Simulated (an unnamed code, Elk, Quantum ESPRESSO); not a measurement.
One calculation of Sb, 3 ways

```
Sb
1.0
    -1.87134    1.87134    1.87134
     1.87134   -1.87134    1.87134
     1.87134    1.87134   -1.87134
Sb
1
Direct
  0.00000 0.00000 0.00000
```

This isn't the form of Sb at room conditions, which is rhombohedral.

Alike in all runs: task equation of state; functional PBEsol; k mesh 10 × 10 × 10; occupations fermi-dirac, width 0.05 eV; no spin polarisation; no spin-orbit coupling.

```tsv
program and potentials	plane-wave cutoff (eV)	notes	equilibrium volume (Å³/atom)	bulk modulus (GPa)
Quantum ESPRESSO, GBRV 1.5 PBEsol	612	-	26.26	67.6
unnamed code, all-electron LAPW, scalar-relativistic	-	-	26.21	67.4
Elk, all-electron APW+lo, large basis	-	-	?	?
```

**Question.** Estimate from the other rows what the run with Elk, all-electron APW+lo, large basis gave.

**Answer.** Equilibrium volume 26.22 Å³/atom; bulk modulus 67.4 GPa. The other rows, which needn't bracket it: equilibrium volume 26.21 to 26.26; bulk modulus 67.4 to 67.6.

The unnamed code was a development build. The version of Quantum ESPRESSO was 7.5.
